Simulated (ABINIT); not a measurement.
Crystal: AlPt.

```xyz
2
Lattice="3.0915 0.0000 0.0000 0.0000 3.0915 0.0000 0.0000 0.0000 3.0915" Properties=species:S:1:pos:R:3 pbc="T T T"
Pt    1.5458    1.5458    1.5458
Al    0.0000    0.0000    0.0000
```

Measurements of this composition are mostly on another form, of space group No. 198.

* Program: ABINIT 10.8.3 (patched build)
* Task: relaxation of cell and atoms
* Functional: PBEsol
* Potentials or basis: unnamed-code PAW PBE default generated set, frozen core
* Cutoff: 419 eV
* k mesh: 7 × 7 × 7
* Occupations: fermi-dirac, width 0.05 eV
* Spin: no spin polarisation

At the start: pressure -5.8 GPa; volume 14.77 Å³/atom.

Question: How do energy, volume and symmetry change on relaxing?

Answer: Over 4 steps the energy falls by 8.4 meV/atom and the volume is 14.33 Å³/atom (-3.0 %); space group Pm-3m (No. 221, to 0.05 Å).

The path:
```tsv
step	energy change (eV)	largest force (eV/Å)	pressure (GPa)	volume (Å³)
1	0.0000	0.0000	-5.83	29.55
2	-0.0138	0.0000	-2.56	29.02
3	-0.0168	0.0000	0.13	28.63
4	-0.0168	0.0000	0.00	28.65
```

Final structure:
```yaml
crystal:
  lattice:
    - [3.05996, 0.00000, 0.00000]
    - [0.00000, 3.05996, 0.00000]
    - [0.00000, 0.00000, 3.05996]
  atoms:
    - { symbol: Pt, position: [0.50000, 0.50000, 0.50000] }
    - { symbol: Al, position: [0.00000, 0.00000, 0.00000] }
```

Caveat: the PAW data sets were made with another functional, which shifts forces and pressure a little; the atomic spheres overlap.

Timing: a run of the PBEsol cell relaxation behind this (2 atoms in its input) took 1.7 min of wall time on one thread of Arm Neoverse V2. Command: `abinit run.abi > log 2>&1`. The host was shared with other jobs, which can slow a run.
